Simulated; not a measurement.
## CsH3O2: reading a single point

```xyz
12
Lattice="0.0000 4.4164 0.0000 4.4164 0.0000 0.0000 2.2082 2.2082 -7.7953" Properties=species:S:1:pos:R:3 pbc="T T T"
Cs    2.2082    5.5205   -5.8464
Cs    4.4164    1.1041   -1.9488
O     2.2082    3.3123   -0.6860
O     4.4164    3.3123   -4.5836
O     4.4164    3.3123   -7.1093
O     2.2082    3.3123   -3.2116
H     2.2082    3.3123   -1.9488
H     4.4164    3.3123   -5.8464
H     2.2082    2.2082    0.0000
H     1.1041    3.3123   -3.8976
H     2.2082    0.0000    0.0000
H     3.3123    3.3123   -3.8976
```

Single point with PBE, no spin polarisation. Cutoff 420 eV, PAW datasets, 6×6×6 Γ-centred k mesh, fermi-dirac filling (width 0.1 eV).

Q: What is the band gap?

A: The gap is 4.28 eV, indirect (the least direct gap found is 4.42 eV). A semilocal functional usually gives too small a gap.

Q: What does the stress say?

A: The pressure is -6.3 GPa (compression positive), so with the atoms held at these fractions the cell would first shrink. The principal stresses -9.1, -4.9, -4.9 GPa differ, so its shape would change too.

Q: Which atom feels the largest force, and which way?

A: The largest is on O4 (and as large on other atoms): 0.61 eV/Å, components (0.00, 0.00, 0.61). It makes 180° with the line to a nearest neighbour, H8 at 1.26 Å, pointing away from it.

Q: Is it stable against the elements?

A: -1.09 eV an atom against the elements' usual phases (free molecules for gases, crystals otherwise, with no correction for O₂ or N₂), so it is bound against them; other compounds may still compete. Relaxing would lower it.

Q: Give the Bader charges.

A: Bader charges in e: Cs +0.86, H +0.58, O -1.29. In the mean Cs gives up most and O takes most.

Q: Describe some of the short contacts.

A: O–H at 1.26 Å: least valence density 1.03 e/Å³ and ELF 0.78 there, a shared, covalent-like contact. Cs–H at 3.12 Å: least valence density 0.05 e/Å³ and ELF 0.02 there, a closed-shell (ionic or weak) contact. Cs–O at 3.37 Å: least valence density 0.06 e/Å³ and ELF 0.03 there, a closed-shell (ionic or weak) contact. Both are smooth PAW fields, read partly inside the augmentation spheres.

Q: Which orbitals make up the band edges?

A: Within 0.7 eV of the edges, the states project mainly on O p (97 %) below the gap and on Cs s (65 %) and O s (19 %) above it.

Origin: a database entry at a rescaled volume.

Cost: the run behind this (12 atoms in its input) took 62 s on one thread of AMD EPYC 9R45 (Zen 5), with a peak memory of 0.6 GiB. Command: `dft run input.yaml --threads 1 --pin off --max-ram 2560MiB --backend cpu --events-out ev --progress --plain --runs-dir out`. The host was shared with other jobs. The program was a development build.
